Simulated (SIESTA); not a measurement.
The system is NaTiO2.

```
CELL_PARAMETERS angstrom
1.50659 0.86983 5.39905
-1.50659 0.86983 5.39905
0.00000 -1.73966 5.39905
ATOMIC_POSITIONS crystal
Ti 0.50000 0.50000 0.50000
Na 0.00000 0.00000 0.00000
O 0.23620 0.23620 0.23620
O 0.76380 0.76380 0.76380
```

The cell comes from a database or a generator and needn't be the stable form of this composition.

```yaml
Program: SIESTA 5.4.2
Task: single point
Functional: PBEsol
Potentials_or_basis: PseudoDojo 0.4 standard (PBEsol files)
Basis: DZP (energy shift 0.003 Ry; two zetas on semicore shells)
Grid_cutoff: 800 Ry
Energy_shift: 0.003 Ry
k_mesh: 10 × 10 × 10
Occupations: fermi-dirac, width 0.05 eV
Spin: no spin polarisation
```

On this cell: pressure -2.3 GPa; largest force 0.174 eV/Å; band gap on the k mesh none (metal or under the smearing width).

The same run follows on a disturbed copy (atoms moved at random, drawn with an rms of 0.05 Å):

```xyz
4
Lattice="1.5066 0.8698 5.3990 -1.5066 0.8698 5.3990 0.0000 -1.7397 5.3990" Properties=species:S:1:pos:R:3 pbc="T T T"
Ti    0.0417   -0.0360    8.1445
Na   -0.0458   -0.0025    0.0125
O     0.0079   -0.0397    3.8744
O     0.0471   -0.0014   12.3909
```

Task: What does the disturbed cell give?

Result: The energy (extrapolated to zero smearing) moves by +4.9 meV/atom; pressure -3.1 GPa; largest force 0.477 eV/Å; band gap on the k mesh none (metal or under the smearing width).

Forces on the atoms (eV/Å):
```
Ti  -0.154  0.117 -0.436
Na   0.216 -0.076  0.200
O    0.112  0.112  0.006
O   -0.175 -0.154  0.228
```

Stress tensor (GPa, compression positive):
```
-4.90  0.35  0.80
 0.35 -5.38  0.72
 0.80  0.72  1.10
```

Caveats: the basis of atomic orbitals isn't converged, which shifts pressures, moduli and gaps; an odd number of electrons without spin polarisation forces a metal; a magnetic or distorted state may lie lower; semilocal functionals often make such compounds metallic where correlation or magnetic order opens a gap, which also shifts bond lengths.

Cost: of two timed runs behind this (PBEsol single point; inputs of 4 atoms), the shorter took 11 min of wall time and the longer 12 min, on one thread of Intel Xeon Platinum 8259CL (Skylake/Cascade Lake). Launch command: `siesta < NaTiO2.fdf > NaTiO2.out 2>&1`. The hosts were shared with other jobs, which can slow a run.
